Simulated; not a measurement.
Here is a calculation.

Contents of input.yaml:

```yaml
crystal:
  lattice:
    - [0.0, 2.8304, 2.8304]
    - [2.8304, 0.0, 2.8304]
    - [2.8304, 2.8304, 0.0]
  atoms:
    - { symbol: As, position: [0.75, 0.75, 0.75] }
    - { symbol: Al, position: [0.0, 0.0, 0.0] }
hamiltonian:
  xc: pbe
  pseudopotentials: { kind: paw }
kpoints:
  mp_grid: { grid: [6, 6, 6] }
scf:
  occupations: { method: fixed }
output:
  forces: true
  stress: true
elastic:
  mode: relaxed_ion
  stencil: two_point
```

Potentials or basis: built-in PAW.

The run is started by

```sh
$ dft run input.yaml --threads 2 --pin off --max-ram 5632MiB --backend cpu --events-out ev --progress --plain --runs-dir out
```

Problem. Predict the elastic constants C11, C12, C44.

Solution. 115, 60, 53 GPa.

Problem. What does it give for the Voigt bulk modulus?

Solution. 78 GPa.

Problem. Estimate the pressure.

Solution. 2.6 GPa.

Problem. Predict the band gap on the k mesh.

Solution. 1.44 eV, indirect (least direct gap 2.05 eV).

Elastic tensor in Voigt notation (GPa, in the Cartesian axes of the cell as first typed):
```
115  60  60   0   0   0
 60 115  60   0   0   0
 60  60 115   0   0   0
  0   0   0  53   0   0
  0   0   0   0  53   0
  0   0   0   0   0  53
```

A k mesh can miss the band edges.

Timing: the PBE elastic-constant run behind this (2 atoms in its input) needed 54 s of wall time on 2 threads of Intel Xeon at 2.5 GHz (Skylake/Cascade Lake), with a peak memory of 0.37 GiB. The host was shared, so the time is rough. The program was a development build.
